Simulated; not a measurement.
Write the native input for the program that does the following.

```yaml
Task: single point
Functional: PBEsol
Potentials_or_basis: built-in PAW
Cutoff: "420 eV (not typed: the program's choice for these potentials)"
k_mesh: 6 × 6 × 5
Occupations: fermi-dirac, width 0.05 eV
Spin: collinear spin, ferromagnetic start
Starting_moments: "[0.0, 0.0, 2.5, 2.5, 5.0, 5.0] μB"
Fixed_moment: 15 μB
```

MnCoGe:

```
CELL_PARAMETERS angstrom
4.09114 0.00000 0.00000
-2.04557 3.54303 0.00000
0.00000 0.00000 5.14388
ATOMIC_POSITIONS crystal
Ge 0.33333 0.66667 0.25000
Ge 0.66667 0.33333 0.75000
Co 0.66667 0.33333 0.25000
Co 0.33333 0.66667 0.75000
Mn 0.00000 0.00000 0.50000
Mn 0.00000 0.00000 0.00000
```

The cell is a database's computed one.

One way to write it, as run:

input.yaml

```yaml
crystal:
  lattice:
    - [4.0911399262, 0.0, 0.0]
    - [-2.0455699631, 3.5430311065, 0.0]
    - [0.0, 0.0, 5.143882]
  atoms:
    - { symbol: Ge, position: [0.3333333333, 0.6666666667, 0.25] }
    - { symbol: Ge, position: [0.6666666667, 0.3333333333, 0.75] }
    - { symbol: Co, position: [0.6666666667, 0.3333333333, 0.25], spin: 2.5 }
    - { symbol: Co, position: [0.3333333333, 0.6666666667, 0.75], spin: 2.5 }
    - { symbol: Mn, position: [0.0, 0.0, 0.5], spin: 5.0 }
    - { symbol: Mn, position: [0.0, 0.0, 0.0], spin: 5.0 }
hamiltonian:
  xc: pbesol
  pseudopotentials: { kind: paw }
magnetization:
  spin_polarized: true
  initial_magnetization: 15.0
  spin_locking: { lock_magnetization: hard }
kpoints:
  mp_grid: { grid: [6, 6, 5] }
scf:
  occupations: { method: fermi_dirac, width: 0.05 }
  lower_state_search: "off"
output:
  forces: true
  stress: true
  eigenvalues: true
  write_density: true
  write_potential: true
  elf: true
  volumetric_format: npy
```

Potentials or basis: built-in PAW.

Run with:

```bash
$ dft run input.yaml --threads 2 --pin off --max-ram 5632MiB --backend cpu --events-out ev --progress --plain --runs-dir out
```

It gave:

The pressure is 34.4 GPa. The net moment is 15.00 μB per cell. The absolute moment is 15.00 μB per cell. The site moments are Ge +0.30; Co +2.32; Mn +4.04 μB.

Caveat: the pressure on the cell as given is tens of GPa; the total moment is fixed, so each spin has its own Fermi level; the PAW data sets come from PBE, with cores solved anew for the run's functional, which leaves a small shift of forces and pressure; the thresholds are loose for stress.

Wall time 11 s on 2 threads of Arm Neoverse V1, with other jobs on the host, peak memory 0.5 GiB.
